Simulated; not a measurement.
# SnC2O4 — Sn-119 Mössbauer parameters

Cell: a computed structure from the Materials Project (it need not be an observed phase), taken as it stands.

Space group C2/c (No. 15); a = 10.5613, b = 5.7992, c = 8.5011 Å, β = 125.19°.

| site | Wyckoff | site symmetry | x | y | z |
| --- | --- | --- | --- | --- | --- |
| Sn | 4e | 2 | 0.5000 | 0.3983 | 0.2500 |
| C | 8f | 1 | 0.3013 | 0.2049 | 0.4684 |
| O7 | 8f | 1 | 0.5699 | 0.6920 | 0.4627 |
| O11 | 8f | 1 | 0.2520 | 0.0368 | 0.3541 |

One atom of each set is listed; the run and its k-mesh use a cell of 14 atoms with edges of 6.02, 6.02, 8.50 Å.

Computed with an electronic-structure code: DFT, PBE, plane waves and PAW, scalar-relativistic, 420 eV cutoff, Γ-centred 6×6×5 k-points, Fermi–Dirac smearing 0.05 eV.

Isomer shifts (against SnO₂) follow from the electron density at the nucleus, δ = α(ρ − ρ₀), with α = 0.099 mm s⁻¹ a₀³ and ρ₀ = 183191.44 a₀⁻³ from a line fitted to 8 measured compounds at this level of theory (rms miss 0.12 mm/s). ΔE_Q = ½eQV_zz(1 + η²/3)^½ with Q = -0.132 b for the 23.9 keV state.

Q: What would the Sn-119 spectrum's parameters be?

A: 

```csv
site,atoms,first shell,ρ − ρ₀ (a₀⁻³),δ (mm/s),ΔE_Q (mm/s),η
Sn,2,4 O at 2.27–2.41 Å; also 2 O at 2.98 Å,37.4,3.70,1.64,0.56
```

The shift of Sn is typical of Sn(II), and the large splitting points to a stereochemically active lone pair.

The largest force is 0.3 eV/Å, so the atoms aren't at the calculated equilibrium and relaxing them would move these values. Without spin–orbit coupling (the program notes it for Sn) the gradients can shift by some per cent, and by up to a factor of two, as the program warns. Shifts outside the range of the fitted compounds (-0.5 to 3.2 mm/s for Sn) are extrapolations.

Run time: the run behind this (14 atoms in its input) took 50 s (wall time) on one thread of Arm Neoverse V2. Launch command: `dft run input.yaml --threads 1 --pin off --max-ram 2560MiB --backend cpu --events-out ev --progress --plain --runs-dir out`. The host was shared, and the program was a development build.
